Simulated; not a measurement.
**SrCd2Sb2: the band gap up the ladder of functionals**

An exercise on one series of results from a longer session: the logs are not shown, and one member is left open.

Program: an electronic-structure code. PAW datasets, plane waves. Computed at 0 K without zero-point motion; spin polarisation is off.

## The structure to begin with

The cell was relaxed beforehand with r2SCAN.

The symmetry is P-3m1 (No. 164, trigonal); a = 4.752 Å, c = 7.876 Å in the conventional setting, 30.80 Å³ an atom. Around Sr lie 6 Sb at 3.38 Å; around Cd lie 4 Sb at 2.89–2.99 Å; around Sb lie 4 Cd at 2.89–2.99 Å and 3 Sr at 3.38 Å.

The structure in full:

```cif
data_structure
_symmetry_space_group_name_H-M 'P-3m1'
_symmetry_Int_Tables_number 164
_cell_length_a 4.7515
_cell_length_b 4.7515
_cell_length_c 7.8756
_cell_angle_alpha 90.000
_cell_angle_beta 90.000
_cell_angle_gamma 120.000
_cell_volume 153.99
loop_
_atom_site_label
_atom_site_type_symbol
_atom_site_symmetry_multiplicity
_atom_site_Wyckoff_symbol
_atom_site_fract_x
_atom_site_fract_y
_atom_site_fract_z
_atom_site_occupancy
Sr1 Sr 1 a 0.00000 0.00000 0.00000 1
Cd1 Cd 2 d 0.33333 0.66667 0.63134 1
Sb1 Sb 2 d 0.33333 0.66667 0.25164 1
```

The first run:

input.yaml

```yaml
crystal:
  lattice:
    - [4.7515476272, 0.0, 0.0]
    - [-2.3757738136, 4.1149609525, 0.0]
    - [0.0, 0.0, 7.8755682091]
  atoms:
    - { symbol: Sr, position: [0.0, 0.0, 0.0] }
    - { symbol: Cd, position: [0.3333333333, 0.6666666667, 0.631339409] }
    - { symbol: Cd, position: [0.6666666667, 0.3333333333, 0.368660591] }
    - { symbol: Sb, position: [0.3333333333, 0.6666666667, 0.2516358005] }
    - { symbol: Sb, position: [0.6666666667, 0.3333333333, 0.7483641995] }
kpoints:
  mp_grid: { grid: [6, 6, 4] }
  band_path:
    path:
      - [[0.0, 0.0, 0.0], [0.5, 3.068894604574e-17, -5.996573358053e-19], [0.3333333333333, 0.3333333333333, -7.995431144043e-19], [0.0, 0.0, 0.0], [8.935061816517e-36, 1.968392846861e-36, 0.5], [0.5, 3.063408955992e-17, 0.5], [0.3333333333333, 0.3333333333333, 0.5], [8.935061816517e-36, 1.968392846861e-36, 0.5]]
      - [[0.5, 3.063408955992e-17, 0.5], [0.5, 3.068894604574e-17, -5.996573358053e-19]]
      - [[0.3333333333333, 0.3333333333333, 0.5], [0.3333333333333, 0.3333333333333, -7.995431144043e-19]]
    npoints: 10
hamiltonian:
  xc: pbe
scf:
  occupations: { method: fermi_dirac, width: 0.02 }
  n_extra_bands: 5
output:
  forces: true
  stress: true
  eigenvalues: true
  write_density: true
  write_potential: true
  elf: true
  volumetric_format: npy
```

Steps of the session up to this table: PBE band path; Single point with r2SCAN; HSE06; PBE+SOC; PBE0; Single point with LDA.

One of the session's tables, all rows but one given; the rest of the session is left out.

```
  level  gap (eV)
    PBE     -0.02
 r2SCAN      0.34
  HSE06      0.59
PBE+SOC     -0.23
   PBE0         ?
    LDA     -0.17
```

Q: Estimate the row for PBE0 from the others.

The run gave: gap (eV): 1.15. In the column «gap (eV)» it is the highest.

Meshes: PBE 6×6×4, r2SCAN 6×6×4, HSE06 6×6×2, PBE+SOC 6×6×4, PBE0 6×6×2, LDA 6×6×4

In words: PBE finds no gap, while r2SCAN, HSE06, PBE0 open one of up to 1.15 eV: the level of theory decides whether this is called a metal.

To keep in mind: Warnings in the runs' records: stress exchange threshold loose, stress scf threshold loose.
